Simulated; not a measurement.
A plane-wave DFT run (scalar-relativistic PAW potentials unless the input names others): input and command.

```yaml
crystal:
  lattice:
    - [4.8764526562, 0.0, 0.0]
    - [0.0, 4.8766638462, 0.0]
    - [0.0, 0.0, 3.0192603988]
  atoms:
    - { symbol: Sn, position: [0.5, 0.5, 0.5] }
    - { symbol: Sn, position: [0.0, 0.0, 0.0] }
    - { symbol: O, position: [0.3037101796, 0.303764273, 0.0] }
    - { symbol: O, position: [0.8037101796, 0.196235727, 0.5] }
    - { symbol: O, position: [0.1962898204, 0.803764273, 0.5] }
    - { symbol: O, position: [0.6962898204, 0.696235727, 0.0] }
basis:
  ecutwfc: 420
kpoints:
  mp_grid: { grid: [6, 6, 8] }
hamiltonian:
  xc: pbesol
scf:
  occupations: { method: gaussian, width: 0.02 }
  max_iter: 2
output:
  forces: true
  eigenvalues: true
  stress: true
```

```bash
dft run input.yaml --threads 1 --pin off --max-ram 2560MiB --backend cpu --events-out ev --progress --plain --runs-dir out
```

Abridged log:
```
Basis set: ecut = 420 eV, 1375 PW (Γ), exchange–correlation on 72×72×48 points (8 copies of the dense FFT grid, shifted against one another)
Bands: 32, of which v1, the nominal top of the filled ones, is band 26 counted from 1 (25 counted from 0)
Symmetry: 8 space group operations
k-points: 80 of 288
SCF iter   1: F=—  HF=-14142.827459 eV  |F-HF|=—  |Δ(HF+E_count)|=         —  Δρ=1.61e-2  dr2=1.45e-1  ethr=1.77e-3  ⟨swp⟩=4.6  Hψ=24820  notcnv=0
SCF iter   2: F=—  HF=-14142.785352 eV  |F-HF|=—  |Δ(HF+E_count)|=   4.21e-2  Δρ=2.56e-3  dr2=2.05e-3  ethr=2.78e-4  ⟨swp⟩=4.7  Hψ=16431  notcnv=0
```

**Question.** What is wrong with this input?

**Answer.** The fault is too few SCF iterations (scf.max_iter: not typed → 2, the first being the value of the sound run). Setting it back cures it. The log, from which this was withheld above, says: «Error: did not converge after 2 iterations: dr2 = 2.05e-3 (threshold 1.00e-7), under the density mixer `msr1`, which `scf.mixing.algorithm: auto` chose by the deck's other keys (type `scf.mixing.algorithm: msr1` to keep it); raise `scf.max_iter`, which need not help a stalled SCF, or adjust the mixing (`scf.mixing`) or, under a smearing, its width (`scf.occupations.width` …» The run stopped without converging. A reference run on usual settings, whose relaxation ended at this geometry, converged, and the end of its own relaxation has pressure 7.05 GPa, largest force 0.000 eV/Å, gap on the mesh 1.31 eV (its cell was held, or driven to that pressure on purpose).

Time: 8.4 s on 1 thread of Arm Neoverse V1, on a shared host, peak memory 0.38 GiB.